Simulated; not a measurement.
The system is YHSe.

```xyz
3
Lattice="3.8409 0.0000 0.0000 -1.9205 3.3263 0.0000 0.0000 0.0000 3.9155" Properties=species:S:1:pos:R:3 pbc="T T T"
Y     0.0000    0.0000    0.0000
Se    1.9205    1.1088    1.9578
H     0.0000    2.2176    0.0000
```

The cell comes from a database or a generator and needn't be the stable form of this composition.

Base run:

* Program: an electronic-structure code
* Functional: PBEsol
* Potentials or basis: built-in PAW
* Cutoff: 420 eV
* Density cutoff: 1680 eV
* k mesh: 5 × 5 × 4
* Occupations: fermi-dirac, width 0.05 eV
* Spin: no spin polarisation

Its results: band gap on the k mesh 1.40 eV, indirect (least direct gap 1.79 eV); pressure -3.3 GPa.

**Question.** The run is repeated on the same cell with these changes: functional from PBEsol to LDA. What comes out?

**Answer.** Band gap on the k mesh 1.36 eV, indirect (least direct gap 1.74 eV); pressure -5.5 GPa.

LDA binds more tightly than PBEsol, so the same cell stands under less pressure.

Caveats: the PAW data sets come from PBE, with cores solved anew for the run's functional, which leaves a small shift of forces and pressure.

Not every run made on this cell is shown here.

Wall-clock times with 3 atoms in the input: PBEsol band structure, 3.9 s; LDA band structure, 5.8 s. They ran on 2 threads of Arm Neoverse V1. Each time covers all that its run computed. The hosts were shared with other jobs. The program was a development build.
